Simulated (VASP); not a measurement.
The system is ScF3.

```
Sc F
1.0
     4.01245    0.00000    0.00000
     0.00000    4.01245    0.00000
     0.00000    0.00000    4.01245
Sc F
1 3
Direct
  0.00000 0.00000 0.00000
  0.00000 0.00000 0.50000
  0.00000 0.50000 0.00000
  0.50000 0.00000 0.00000
```

Base run:

| Item | Value |
| --- | --- |
| Program | VASP 6.6.1 |
| Functional | RPBE |
| Potentials or basis | VASP PAW PBE potentials, release 64 (Sc_sv, F) |
| Cutoff | 520 eV |
| k mesh | 7 × 7 × 7 |
| Occupations | fermi-dirac, width 0.05 eV |
| Spin | no spin polarisation |

Its results: band gap on the k mesh 6.41 eV, indirect (least direct gap 6.89 eV).

Q: The run is repeated on the same cell with these changes: functional from RPBE to PBEsol. What comes out?

A: Band gap on the k mesh 6.30 eV, indirect (least direct gap 6.79 eV).

Timing: of two timed runs behind this (inputs of 4 atoms), the shorter took 2.8 min of wall time and the longer 3.2 min, on one MPI rank of Intel Xeon Platinum 8488C (Sapphire Rapids). The hosts were shared, so the times are rough.
